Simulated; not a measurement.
## N interstitial in WS2

Computed with DFT PBE, scalar-relativistic, plane waves, PAW. Run with 420 eV cutoff, 2×2×2 k-mesh, shifted by half a step, Gaussian smearing of 0.01 eV, collinear spin.

Host crystal, relaxed:

```yaml
crystal:
  lattice:
    - [1.59387, 0.92022, 7.47445]
    - [-1.59387, 0.92022, 7.47445]
    - [0.00000, -1.84045, 7.47445]
  atoms:
    - { symbol: W, position: [0.00068, 0.00068, 0.00068] }
    - { symbol: S, position: [0.40407, 0.40407, 0.40407] }
    - { symbol: S, position: [0.26395, 0.26395, 0.26395] }
```

Supercell of 39 atoms, rows in host cell vectors: 2 -2 -1; -2 -1 2; -1 2 -2. Atoms relax at the host's cell from a start displaced at random by 0.06 Å near the defect, so other minima may exist. The cell is small, so energies carry finite-size errors of tenths of an eV. The host's Kohn–Sham gap is 1.64 eV. Atoms are taken from and returned to the elements' standard states.

Spin-orbit coupling is left out, which matters for the bands and energies of heavy elements.

Defect: N interstitial set at (0.812, 0.844, 0.844) of the host cell. In charge 0 some atom moved by up to 1.9 Å, so the relaxed defect can differ in kind from the start. Before relaxation its nearest neighbours are 2 S at 2.81 Å, 1 S at 2.82 Å, 3 S at 2.87 Å.

| charge | E_f at the valence band top (eV) | moment (μB) | largest move (Å) | atoms near the site |
| --- | --- | --- | --- | --- |
| 0 | 3.95 | 1.00 | 1.89 | 1 S at 1.54 Å, 1 S at 3.33 Å, 1 S at 3.39 Å, 1 S at 3.40 Å, 2 S at 3.47 Å |

Time and hardware: 5 of the runs behind this took 3.5 s to 65 min of wall time each (median 8.5 s), on 1 to 10 threads of various Intel Xeon processors (where recorded). Of these: PBE single point (39 atoms), 8.5 s on 4 threads; PBE relaxation (40 atoms), 65 min on 4 threads. This isn't a like-for-like benchmark. Some machines were shared, and the program was a development build.
